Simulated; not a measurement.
Write the native input for the program that does the following.

```
Task                : relaxation of cell and atoms
Functional          : PBEsol
Potentials or basis : built-in PAW
Cutoff              : 420 eV (not typed: the program's choice for these potentials)
k mesh              : 10 × 10 × 8
Occupations         : fermi-dirac, width 0.05 eV
Spin                : collinear spin, ferromagnetic start
Starting moments    : [0.0, 1.0] μB
```

NiPt:

```
Pt Ni
1.0
     2.70994    0.00000    0.00000
     0.00000    2.70994    0.00000
     0.00000    0.00000    3.57832
Pt Ni
1 1
Direct
  0.00000 0.00000 0.00000
  0.50000 0.50000 0.50000
```

The cell comes from a database or a generator and needn't be the stable form of this composition.

These files were run (other wordings do the same):

input.yaml

```yaml
crystal:
  lattice:
    - [2.7099397941, 0.0, 0.0]
    - [0.0, 2.7099397941, 0.0]
    - [0.0, 0.0, 3.57832]
  atoms:
    - { symbol: Pt, position: [0.0, 0.0, 0.0] }
    - { symbol: Ni, position: [0.5, 0.5, 0.5], spin: 1.0 }
hamiltonian:
  xc: pbesol
  pseudopotentials: { kind: paw }
magnetization:
  spin_polarized: true
kpoints:
  mp_grid: { grid: [10, 10, 8] }
scf:
  occupations: { method: fermi_dirac, width: 0.05 }
output:
  forces: true
  stress: true
  eigenvalues: true
relax:
  f_tol: 0.01
  max_steps: 40
  cell: { stress_tol: 0.05 }
```

Potentials or basis: built-in PAW.

Run with:

```bash
$ dft run input.yaml --threads 2 --pin off --max-ram 5632MiB --backend cpu --events-out ev --progress --plain --runs-dir out
```

Results of the run:

The relaxed volume is 12.85 Å³/atom. The relaxed cell is a = 2.689 Å, b = 2.689 Å, c = 3.554 Å, α = 90.00°, β = 90.00°, γ = 90.00°, the space group after relaxing (to 0.05 Å) is P4/mmm (No. 123) and the energy gained by relaxing is 5.0 meV/atom. The ionic steps are 6 and the pressure after relaxing is 0.0 GPa. The band gap on the k mesh is none (metal or under the smearing width). The net moment is 1.07 μB per cell, the absolute moment is 1.14 μB per cell and the site moments are Pt +0.35; Ni +0.74 μB.

Caveat: the plane-wave basis is chosen anew once the cell has moved, so the energies of steps on either side of that aren't comparable; the PAW data sets come from PBE, with cores solved anew for the run's functional, which leaves a small shift of forces and pressure.

Run time: 70 s on 2 threads of Intel(R) Xeon(R) Processor @ 2.50GHz (Skylake/Cascade Lake) (shared host), peak memory 0.44 GiB.
